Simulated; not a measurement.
## AlGaAs2 (R3m), ideal shear of a crystal plane

Computed with an electronic-structure code, DFT r2SCAN, scalar-relativistic, plane waves, PAW. The runs took a 500 eV cutoff, a Γ-centred 7×4×3 mesh and Gaussian smearing (0.05 eV). No spin polarisation. Energies are free energies at this smearing, counted from the undisturbed cell; pressure is positive in compression.

The starting cell (as given, not relaxed at this level; it stands at 0.1 GPa, and it needn't be the usual structure):

```
Al Ga As
1.0
     2.00566   -3.47391    0.00000
     2.00566   -1.15797   -6.54588
    10.02831    3.47391    0.00000
Al Ga As
3 3 6
Direct
  0.33301 0.00072 0.22910
  0.66635 0.00072 0.56244
  0.99968 0.00072 0.89577
  0.66684 0.49961 0.06256
  0.00017 0.49961 0.39589
  0.33351 0.49961 0.72923
  0.16646 0.62547 0.93746
  0.49979 0.62547 0.27080
  0.83313 0.62547 0.60413
  0.83369 0.12419 0.10427
  0.16703 0.12419 0.43761
  0.50036 0.12419 0.77094
```

The cut lies on the cell's a–b face, a (0 1 -1) plane (indices in the standard cell, whose axes needn't be the Cartesian ones shown) of area 26.67 Å², between layers 1.28 Å apart. Vector c is tilted by f times 1·a + 1·b (length 8.966 Å) with the atoms' Cartesian places fixed: one unrelaxed fault a cell. The traction is dγ/du, the slope of γ against the slip u in Å.

| f | γ (mJ/m²) | traction (GPa) |
| --- | --- | --- |
| 0.0000 | 0 | 0.0 |
| 0.0833 | 1447 | 41.4 |
| 0.1667 | 5479 | 49.7 |
| 0.2500 | 6192 | -21.9 |
| 0.3333 | 6029 | 22.6 |
| 0.4167 | 6777 | -20.5 |
| 0.5000 | 3645 | -42.4 |
| 0.5833 | 2132 | -1.1 |
| 0.6667 | 2434 | 3.5 |
| 0.7500 | 2351 | -6.5 |
| 0.8333 | 1607 | -11.1 |

Question: Read off the first barrier and the stress needed to climb it, and compare with Frenkel's sinusoid.

Answer: The traction changes sign between f = 0.167 and 0.250, so by linear interpolation the first maximum lies at f = 0.225, a slip of 2.01 Å, with γ ≈ 6514 mJ/m², which stands in for the unstable fault energy γ_us, and the steepest sampled slope before it is 49.7 GPa. A sinusoid γ = γ_us sin²(πu/λ) with its maximum there has λ = 4.03 Å and a largest slope πγ_us/λ = 50.8 GPa (1 mJ/m² per Å = 0.01 GPa). The stand-in is too high: the stress and forces give a traction of 77.6 GPa across the line at this point, so it is no saddle, and slip that bends off the line crosses lower.

Question: Is there a metastable fault on this line?

Answer: The samples dip to a local minimum of 6029 mJ/m² at f = 0.333. If it survives relaxation and slip across the line, it is a planar fault that lets a dislocation split into partials, more widely the lower its energy (an antiphase boundary, where the slip puts unlike atoms in each other's places).

The cut is rigid; relaxing the faces lowers these energies and usually the stresses.

The gap closes along the scan, which can put kinks into the curve.

Cost: 11 runs of about 36 core-minutes in all, on Intel Xeon Processor @ 2.70GHz (shared hosts).